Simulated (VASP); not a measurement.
Wanted: the native input for a VASP 6.6.1 run.

| Quantity | Value |
| --- | --- |
| Task | band structure |
| Functional | PBE |
| Dispersion | D3(BJ) |
| Potentials or basis | VASP PAW PBE potentials, release 64 (Li_sv, C) |
| Cutoff | 520 eV |
| k mesh | 9 × 9 × 4 |
| Occupations | gaussian, width 0.03 eV |
| Spin | no spin polarisation |
| Further INCAR settings | ALGO = Normal; EDIFF = 1e-06; NBANDS = 38 |

The structure of LiC12 lies in POSCAR:

```
LiC12                                   
1.0
    4.2873468805      0.0000000000     -0.0000000000
   -2.1436734453      3.7129513158     -0.0000000000
   -0.0000000000      0.0000000000      6.9495134473
  Li              C             
     1    12
Direct
     0.0000000000000000    0.0000000000000000    0.0000000000000000
     0.6667550479817078    0.6667550479817078    0.7354503717951757
     0.3332449520182921    0.0000000000000000    0.7354503717951757
     0.0000000000000000    0.3332449520182921    0.7354503717951757
     0.3332449520182921    0.3332449520182921    0.7354503717951757
     0.6667550479817078    0.0000000000000000    0.7354503717951757
     0.0000000000000000    0.6667550479817079    0.7354503717951757
     0.3332449520182921    0.3332449520182921    0.2645496282048244
     0.6667550479817078    0.0000000000000000    0.2645496282048244
     0.0000000000000000    0.6667550479817079    0.2645496282048244
     0.6667550479817078    0.6667550479817078    0.2645496282048244
     0.3332449520182921    0.0000000000000000    0.2645496282048244
     0.0000000000000000    0.3332449520182921    0.2645496282048244
```

The cell comes from a database or a generator and needn't be the stable form of this composition.

One way to write it, as run:

INCAR

```
  PREC = Accurate
  ENCUT = 520
  EDIFF = 1E-6
  ISMEAR = 0
  SIGMA = 0.03
  LREAL = False
  LASPH = True
  NELM = 80
  ALGO = Normal
  ISIF = 2
  LWAVE = False
  LCHARG = False
  GGA = PE
  IVDW = 12
  NBANDS = 38
  ICORELEVEL = 1
  KPAR = 4
```

KPOINTS

```
regular mesh
0
Gamma
  9 9 4
```

KPOINTS_OPT

```
explicit points
141
Reciprocal
 0.0000000000  0.0000000000  0.0000000000 1
 0.0357142857  0.0000000000  0.0000000000 1
 0.0714285714  0.0000000000  0.0000000000 1
 0.1071428571  0.0000000000  0.0000000000 1
 0.1428571429  0.0000000000  0.0000000000 1
 0.1785714286  0.0000000000  0.0000000000 1
[... 133 lines left out ...]
 0.5000000000  0.0000000000  0.5000000000 1
 0.5000000000  0.0000000000  0.0000000000 1
```

Potentials or basis: VASP PAW PBE potentials, release 64 (Li_sv, C).

Command:

```bash
$ cat potpaw_PBE.64/Li_sv/POTCAR potpaw_PBE.64/C/POTCAR > POTCAR
$ mpirun -np 4 vasp_std > vasp.out
```

It gave:

The largest force is 0.004 eV/Å. The band gap along the path is none (metal or under the smearing width). The dispersion energy per atom is -0.135 eV.

Wall time 69 s on 4 MPI ranks on AMD EPYC 9R45 96-Core Processor (Zen 5), with other jobs on the host, peak memory 0.32 GiB a rank.
